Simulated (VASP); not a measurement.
# GaS: options of its dispersion term

GaS, P6_3/mmc (no. 194), 8 atoms in the cell. PBE with D2; PAW potentials Ga_d, S (PBE set). VASP 6.6.1.

Wanted: energy within 2 meV/atom; pressure within 0.1 GPa.

POSCAR:
```
GaS
1.0
    3.5850000000      0.0000000000      0.0000000000
   -1.7925000000      3.1047010726      0.0000000000
    0.0000000000      0.0000000000     15.5000000000
Ga S
4 4
Direct
    0.6666666667      0.3333333333      0.8300000000
    0.3333333333      0.6666666667      0.3300000000
    0.6666666667      0.3333333333      0.6700000000
    0.3333333333      0.6666666667      0.1700000000
    0.6666666667      0.3333333333      0.4000000000
    0.3333333333      0.6666666667      0.9000000000
    0.6666666667      0.3333333333      0.1000000000
    0.3333333333      0.6666666667      0.6000000000
```

## Inputs of the D2 term

| Inputs of the D2 term | Energy less reference (meV/atom) | Pressure (GPa) | SCF iterations | Time (s) |
|---|---|---|---|---|
| default | 0.0 | -0.57 | 18 | 101 |
| VDW_RADIUS = 15 | 2.2 | -0.54 | 18 | 100 |
| VDW_RADIUS = 25 | 0.4 | -0.56 | 18 | 100 |
| VDW_RADIUS = 80 | 0.0 | -0.57 | 18 | 97 |
| VDW_S6 = 0.6 | 51.4 | -0.02 | 18 | 97 |
| VDW_D = 15.0 | 1.1 | -0.35 | 18 | 97 |
| VDW_D = 30.0 | -8.9 | -1.00 | 18 | 98 |
| VDW_C6 = 16.990 5.570, VDW_R0 = 1.650 1.683 | 0.0 | -0.57 | 18 | 94 |
| VDW_C6 = 20.388 6.684, VDW_R0 = 1.650 1.683 | -51.4 | -1.11 | 18 | 94 |
| VDW_C6 = 13.592 4.456, VDW_R0 = 1.650 1.683 | 51.4 | -0.02 | 18 | 95 |

Chosen: default; no other choice that stays within half of the tolerance saves 30 % of the time.

## The input

INCAR:
```
SYSTEM = GaS
  ALGO = Normal
  EDIFF = 1E-7
  ENCUT = 520
  ISIF = 2
  ISMEAR = 0
  IVDW = 1
  LASPH = .TRUE.
  LCHARG = .FALSE.
  LREAL = .FALSE.
  LWAVE = .FALSE.
  NELM = 100
  PREC = Accurate
  SIGMA = 0.02
```

KPOINTS:
```
k-points
0
Gamma
  6 6 2
```

Commands:
```
cat potpaw_PBE.64/Ga_d/POTCAR potpaw_PBE.64/S/POTCAR > POTCAR
mpirun -np 1 vasp_std > vasp.out
```

Limits: the k mesh, the cutoff and the smearing weren't tested, and some of these options change the model, not its accuracy.

The chosen input took VASP 6.6.1 101 s on 1 core (AMD EPYC 9R45 (Zen 5)), a shared host.
